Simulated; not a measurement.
Take a crystal in which Li has been replaced by Rb on all its sites, with the cell rescaled by a rough guess (in some cases also distorted within its space group) and nothing relaxed:

```
CELL_PARAMETERS angstrom
5.03588 0.00000 0.00000
-2.51794 4.36120 0.00000
0.00000 0.00000 8.15665
ATOMIC_POSITIONS crystal
Rb 0.66667 0.33333 0.87602
Rb 0.33333 0.66667 0.37602
Cl 0.66667 0.33333 0.49898
Cl 0.33333 0.66667 0.99898
```

The calculation used an electronic-structure code, DFT PBE, scalar-relativistic, plane waves, PAW.

Settings: cutoff 420 eV, Γ-centred mesh 6×6×4 on the computed 4-atom cell, Gaussian smearing of 0.02 eV; no spin polarisation.

Task: What pressure does the cell carry?

Result: The pressure is 1.7 GPa (positive in compression), so the cell would expand.

Task: Is it a metal on this mesh?

Result: No: the gap is 4.69 eV, the least direct gap 4.81 eV.

Task: What is its energy against the elements in their standard states?

Result: -1.869 eV/atom at this unrelaxed geometry, with the elements in the same functional.

This wurtzite form isn't the usual stable structure of the compound.

Cost: 3 timed runs behind this took 3.6 to 5.9 s of wall time each, on one thread (processor not recorded). For example: PBE single point, 3.6 s. The program was a development build.
